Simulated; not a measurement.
The system is SiO2.

```
Si O
1.0
    -5.10850    3.97895    2.47825
     5.10850   -3.97895    2.47825
     5.10850    3.97895   -2.47825
Si O
4 8
Direct
  0.14340 0.89817 0.04157
  0.85660 0.10183 0.95843
  0.14340 0.60183 0.74523
  0.85660 0.39817 0.25477
  0.90569 0.90569 0.00000
  0.90569 0.40569 0.50000
  0.03390 0.70843 0.82547
  0.88296 0.20843 0.17453
  0.12464 0.73590 0.23008
  0.50582 0.89456 0.76992
  0.12464 0.39456 0.88874
  0.50582 0.23590 0.11126
```

| Item | Value |
| --- | --- |
| Program | unnamed code |
| Task | relaxation of cell and atoms |
| Functional | LDA |
| Potentials or basis | built-in PAW |
| Cutoff | 420 eV (not typed: the program's choice for these potentials) |
| k mesh | 6 × 6 × 6 |
| Occupations | fermi-dirac, width 0.05 eV |
| Spin | no spin polarisation |

At the start: volume 16.79 Å³/atom.

Problem. How do energy, volume and symmetry change on relaxing?

Solution. It ends after 16 steps and the volume is 17.70 Å³/atom (+5.4 %); space group Ima2 (No. 46, to 0.05 Å).

Step by step:
| step | energy change (eV) | largest force (eV/Å) | volume (Å³) |
| --- | --- | --- | --- |
| 1 | 0.0000 | 0.4468 | 201.50 |
| 2 | -0.0307 | 0.3382 | 200.60 |
| 3 | -0.0645 | 0.1205 | 200.21 |
| 4 | -0.0689 | 0.1469 | 206.34 |
| 5 | -0.0665 | 0.0261 | 207.61 |
| 6 | -0.0662 | 0.0016 | 207.71 |
| 7 | -0.1033 | 0.0033 | 207.71 |
| 8 | -0.1012 | 0.0282 | 210.09 |
| 9 | -0.0992 | 0.0084 | 210.88 |
| 10 | -0.1147 | 0.0076 | 210.88 |
| 11 | -0.1125 | 0.0034 | 211.90 |
| 12 | -0.1117 | 0.0049 | 212.16 |
| 13 | -0.1172 | 0.0051 | 212.16 |
| 14 | -0.1168 | 0.0137 | 212.39 |
| 15 | -0.1168 | 0.0006 | 212.39 |
| 16 | -0.1180 | 0.0006 | 212.39 |

Final structure:
```
CELL_PARAMETERS angstrom
-4.90567 4.25640 2.54296
4.90567 -4.25640 2.54296
4.90567 4.25640 -2.54296
ATOMIC_POSITIONS crystal
Si 0.14976 0.90745 0.05796
Si 0.84949 0.09180 0.94204
Si 0.14976 0.59180 0.74231
Si 0.84949 0.40745 0.25769
O 0.93794 0.93794 0.00000
O 0.93794 0.43794 0.50000
O 0.07646 0.72629 0.85017
O 0.87612 0.22629 0.14983
O 0.07739 0.73170 0.22798
O 0.50371 0.84941 0.77202
O 0.07739 0.34941 0.84570
O 0.50371 0.23170 0.15430
```

Caveat: the plane-wave basis is chosen anew once the cell has moved, so the energies of steps on either side of that aren't comparable; the pressure holds a Pulay correction of +0.6 GPa for the finite cutoff; the PAW data sets come from PBE, with cores solved anew for the run's functional, which leaves a small shift of forces and pressure.

Time and hardware: the LDA cell relaxation behind this (12 atoms in its input) took 2.8 min (wall time) on 4 threads of Arm Neoverse V2, with a peak memory of 0.77 GiB. Command: `dft run input.yaml --threads 4 --pin off --max-ram 11264MiB --backend cpu --events-out ev --progress --plain --runs-dir out`. The host was shared, so the time is rough. The program was a development build.
